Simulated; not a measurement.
A series in temperature on LaOF

Plane-wave density functional theory, PAW datasets, Gaussian smearing 0.05 eV: harmonic lattice thermodynamics at fixed volume from displacements in the supercell given; kB is Boltzmann's constant. The results are calculated, by an electronic-structure code.

Structure of every row (space group R-3m, No. 166):
```
cell vectors (Å)
   2.0069     1.1587     6.6895
  -2.0069     1.1587     6.6895
   0.0000    -2.3173     6.6895
atoms (fractions of the cell vectors)
La  0.24180  0.24180  0.24180
La  0.75820  0.75820  0.75820
O   0.12310  0.12310  0.12310
O   0.87690  0.87690  0.87690
F   0.37100  0.37100  0.37100
F   0.62900  0.62900  0.62900
```

Settings of every row: paw set soft_2; functional PBEsol; spin treatment none; moment partition spheres; spin axis none; wave cutoff 420 eV; SCF start atoms; lower state search light; symmetry use detected; k mesh of unit cell 8x8x8; supercell 2x2x2.

Atom first moment, atom hubbard u: 0 on all atoms.

| row | temperature (K) | phonon heat capacity (kB per atom) | phonon entropy (kB per atom) | phonon free energy (meV per atom) |
| --- | --- | --- | --- | --- |
| 1 | 200 | 2.255 | 2.004 | 32.81 |
| 2 | 300 | 2.613 | 2.997 | 11.08 |
| 3 | 400 | 2.769 | 3.773 | -18.21 |
| 4 | 500 | ? | ? | ? |
| 5 | 600 | 2.892 | 4.923 | -93.75 |
| 6 | 700 | 2.92 | 5.372 | -138.16 |
| 7 | 800 | 2.938 | 5.763 | -186.17 |
| 8 | 900 | 2.951 | 6.11 | -237.35 |
| 9 | 1000 | 2.96 | 6.421 | -291.36 |

Question: what phonon heat capacity and phonon entropy should row 4 give?

Worked fit of phonon heat capacity. At high temperature a harmonic heat capacity falls short of its limit by a term in 1/T², so take t = (100 K / T)². The shown rows have t = 0.25, 0.11111, 0.0625, 0.02778, 0.02041, 0.01562, 0.01235, 0.01. Least squares give phonon heat capacity = 2.9976 − 3.8694 × t + 3.597 × t² kB per atom; a straight line predicts inner rows, each left out in turn, worse (root mean square 0.021 against 0.0013 kB per atom). The rows lie off it by 0.000, 0.001, -0.001, -0.001, 0.000, 0.000, 0.001, 0.001. The constant, 2.9976 kB per atom, is to be held against the harmonic limit of 3 k_B an atom. The withheld row has t = 0.04, so the fit gives 2.9976 − 3.8694 × (0.04) + 3.597 × (0.04)² = 2.849 kB per atom.

The calculation gave 2.848 kB per atom. The fit lies 0.001 kB per atom (0.14 % of the column's range) above it, one unit of the last digit.

Worked fit of phonon entropy. Entropy rises as the heat capacity times the change of ln T, so take t = ln(T / 300 K). The shown rows have t = -0.4055, 0, 0.2877, 0.6931, 0.8473, 0.9808, 1.0986, 1.204. Least squares give phonon entropy = 3.0149 + 2.59943 × t + 0.19959 × t² kB per atom; a straight line predicts inner rows, each left out in turn, worse (root mean square 0.048 against 0.015 kB per atom). The rows lie off it by 0.010, -0.018, -0.006, 0.011, 0.011, 0.007, -0.002, -0.013 (root mean square 0.011 kB per atom), a smooth pattern that one more power would take up: the form is only approximate. The slope at t = 0, 2.6 kB per atom, estimates the heat capacity at 300 K. The withheld row has t = 0.5108, so the fit gives 3.0149 + 2.59943 × (0.5108) + 0.19959 × (0.5108)² = 4.395 kB per atom.

The calculation gave 4.4 kB per atom. The fit lies 0.005 kB per atom (0.11 % of the column's range) below it; its largest miss of a shown row is 0.018 kB per atom.

The other values of row 4: phonon free energy -53.52 meV per atom.

Time and hardware: the PBEsol phonon run behind this took 20 min of wall time on 4 threads of Arm Neoverse V1, with a peak memory of 6.3 GiB. Launch command: `dft run input.yaml --threads 4 --pin off --max-ram 8192MiB --backend cpu --events-out ev --progress --plain --runs-dir out`. The host was shared with other jobs. The program was a development build.
